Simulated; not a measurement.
**How the vibrations of W change with volume**

These are results of DFT PBEsol, scalar-relativistic, plane waves, PAW, not measurements. Cutoff 420 eV, 20×20×20 k-points (Γ-centred), Fermi-Dirac smearing of 0.15 eV. No spin polarisation. Phonons by linear response, acoustic sum rule imposed.

Equilibrium structure at this level:
```xyz
1
Lattice="-1.5771 1.5771 1.5771 1.5771 -1.5771 1.5771 1.5771 1.5771 -1.5771" Properties=species:S:1:pos:R:3 pbc="T T T"
W     0.0000    0.0000    0.0000
```

In a metal, frequencies depend on the k mesh and the smearing, soft modes most. Some empty bands missed the eigensolver's threshold. Spin–orbit coupling is left out, which matters for heavy elements.

Cells at 0.98 and 1.02 times the equilibrium volume were relaxed in shape and atoms as far as symmetry leaves them free; γ = −d ln ν / d ln V, modes matched by rank. Linear response on a 2×2×2 q mesh; q in fractions of the reciprocal vectors.

Task: Give the frequencies (cm⁻¹) at the three volumes and the mode Grüneisen parameters.

Result:
```json
{"q": "0.00 0.00 -0.50", "0.98 V": "142", "V": "136", "1.02 V": "130", "γ": "2.23", "degeneracy": "1"}
{"q": "0.00 0.00 -0.50", "0.98 V": "150", "V": "147", "1.02 V": "145", "γ": "0.95", "degeneracy": "1"}
{"q": "0.00 0.00 -0.50", "0.98 V": "232", "V": "222", "1.02 V": "213", "γ": "2.22", "degeneracy": "1"}
{"q": "-0.50 -0.50 -0.50", "0.98 V": "186", "V": "178", "1.02 V": "171", "γ": "2.21", "degeneracy": "3"}
```

Task: What pressures hold the two strained cells, and what bulk modulus follows?

Result: 6.80 GPa at 0.98 V and -6.14 GPa at 1.02 V, so B = −dP/d ln V ≈ 323 GPa.

Cost: 6 runs of about 2.1 core-minutes in all, on Intel Xeon 6975P-C (Granite Rapids) (shared hosts).